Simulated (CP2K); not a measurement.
Runs of CP2K 2026.2 on Al2O3. The typed cell holds 10 atoms: a = 5.281 Å, b = 5.281 Å, c = 5.146 Å, α = 110.92°, β = 110.92°, γ = 65.83°. The cell comes from a database or a generator and needn't be the stable form of this composition.

```tsv
potentials or basis	quickstep method	MIXING ALPHA	ADDED_MOS	CUTOFF of the grids	gap on the mesh (eV)	pressure (GPa)	largest force (eV/Å)
GTH_POTENTIALS Al GTH-PBE-q3, O GTH-PBE-q6; DZVP-MOLOPT-SR-GTH basis	GPW	0.4	[26]	700 Ry	3.52	10.6	14.81
POTENTIAL_UZH Al GTH-PBE-q3, O GTH-PBE-q6; TZVP-MOLOPT-PBE-GTH basis	GPW	0.4	[26]	700 Ry	3.49	10.0	14.69
all electrons (GAPW); pob-DZVP-rev2 basis	GAPW	0.2	[26]	500 Ry	3.86	(c)	16.41
POTENTIAL_UZH Al GTH-PBE-q3, O GTH-PBE-q6; TZV2P-MOLOPT-PBE-GTH basis	GPW	0.4	[26]	700 Ry	(a)	(b)	14.39
GTH_POTENTIALS Al GTH-PBE-q3, O GTH-PBE-q6; SZV-MOLOPT-SR-GTH basis	GPW	0.4	[16]	700 Ry	3.24	28.1	16.80
```

Alike in all rows: task band structure; level PBE; no spin polarisation; cell all atoms moved at random; k mesh 5 × 5 × 5; smearing fermi-dirac 0.05 eV.

Q: Fill in the values left out.

A: (a) 3.55; (b) 9.4; (c) 17.1.

Caveats: the basis of atomic orbitals isn't converged, which shifts pressures, moduli and gaps; forces of over 1 eV/Å show positions far from the minimum, so gaps and moduli don't describe the material at rest; a minimal basis gives rough bond lengths, pressures and levels (some runs); the pressure on the cell as given is tens of GPa (some runs).

The runs don't all hold the same shells in valence.

Time and hardware: 5 timed runs behind this (PBE band structure; inputs of 10 atoms) needed 45 s to 9.2 min of wall time each (median 2.3 min), on one thread of Arm Neoverse V1. Launch command: `OMP_NUM_THREADS=1 cp2k.psmp -i al2o3_bands.inp -o al2o3_bands.out`. The hosts were shared with other jobs, which can slow a run.
